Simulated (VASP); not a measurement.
Crystal: CsCaF3.

```
Cs Ca F
1.0
     4.52053    0.00000    0.00000
     0.00000    4.52053    0.00000
     0.00000    0.00000    4.52053
Cs Ca F
1 1 3
Direct
  0.00000 0.00000 0.00000
  0.50000 0.50000 0.50000
  0.50000 0.50000 0.00000
  0.50000 0.00000 0.50000
  0.00000 0.50000 0.50000
```

The cell comes from a database or a generator and needn't be the stable form of this composition.

* Program: VASP 6.6.1
* Task: relaxation of cell and atoms
* Functional: LDA
* Potentials or basis: VASP PAW LDA potentials, release 64 (Cs_sv, Ca_sv, F)
* Cutoff: 600 eV
* k mesh: 6 × 6 × 6
* Occupations: gaussian, width 0.02 eV
* Spin: no spin polarisation

At the start: pressure -3.9 GPa; volume 18.48 Å³/atom.

Q: Where does the relaxation end?

A: Over 3 steps the energy falls by 17.1 meV/atom and the volume is 17.19 Å³/atom (-7.0 %); space group Pm-3m (No. 221, to 0.05 Å).

The path:
```csv
step,energy change (eV),largest force (eV/Å),pressure (GPa),volume (Å³)
1,0.0000,0.0000,-3.89,92.38
2,-0.0846,0.0000,-0.44,86.50
3,-0.0854,0.0000,-0.01,85.93
```

Final structure:
```yaml
crystal:
  lattice:
    - [4.41288, 0.00000, 0.00000]
    - [0.00000, 4.41288, 0.00000]
    - [0.00000, 0.00000, 4.41288]
  atoms:
    - { symbol: Cs, position: [0.00000, 0.00000, 0.00000] }
    - { symbol: Ca, position: [0.50000, 0.50000, 0.50000] }
    - { symbol: F, position: [0.50000, 0.50000, 0.00000] }
    - { symbol: F, position: [0.50000, 0.00000, 0.50000] }
    - { symbol: F, position: [0.00000, 0.50000, 0.50000] }
```

Run time: the LDA cell relaxation behind this (5 atoms in its input) took 1.8 min on 2 MPI ranks of AMD EPYC 7R43 (Zen 3). The command was `mpirun -np 2 vasp_std > vasp.out`. The host was shared with other jobs.
